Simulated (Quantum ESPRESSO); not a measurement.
**CdAs2 under changes of volume**

One of the cells (25.444 Å³/atom); the others are scaled copies at fixed shape and fractional positions:

```
CELL_PARAMETERS angstrom
-4.01906 4.01906 2.36282
4.01906 -4.01906 2.36282
4.01906 4.01906 -2.36282
ATOMIC_POSITIONS crystal
Cd 0.00000 0.00000 0.00000
Cd 0.75000 0.25000 0.50000
As 0.43671 0.62500 0.31171
As 0.87500 0.68671 0.31171
As 0.31329 0.12500 0.68829
As 0.37500 0.56329 0.68829
```

The cell is a database's computed one.

| Item | Value |
| --- | --- |
| Program | Quantum ESPRESSO 7.5 |
| Functional | PBEsol |
| Potentials or basis | GBRV 1.5 PBEsol |
| Cutoff | 612 eV |
| Density cutoff | 4898 eV |
| k mesh | 7 × 7 × 7 |
| Occupations | fermi-dirac, width 0.05 eV |
| Spin | no spin polarisation |

| volume (Å³/atom) | energy over the lowest point (meV/atom) | pressure (GPa) |
| --- | --- | --- |
| 23.917 | ? | ? |
| 24.426 | 3.15 | 1.6 |
| 24.935 | 0.00 | 0.3 |
| 25.444 | 0.86 | -0.9 |
| 25.953 | 5.28 | -1.9 |
| 26.462 | 12.88 | -2.9 |
| 26.971 | 23.30 | -3.7 |

Question: What does the run at 23.917 Å³/atom give?

Answer: Energy over the lowest point 10.80 meV/atom; pressure 3.1 GPa.

Worked out: A Birch-Murnaghan fit of order 3 (a polynomial in V^(-2/3)) to the other rows has its minimum at 25.07 Å³/atom with B0 = V·E''(V) = 60 GPa and B' = 4.7 at fixed shape and positions, which overstates the stiffness. It gives 10.80 meV/atom at 23.917 Å³/atom, against the run's 10.80, and -dE/dV = 3.2 GPa, against 3.1.

Energies are extrapolated to zero smearing.

Time and hardware: 7 timed runs behind this (PBEsol single point; inputs of 6 atoms) needed 85 to 97 s of wall time each (median 90 s), on 2 MPI ranks of Arm Neoverse V2. Launch command: `OMP_NUM_THREADS=1 mpirun -n 2 pw.x -nk 2 -in pw.in > pw.out`. The hosts were shared with other jobs.
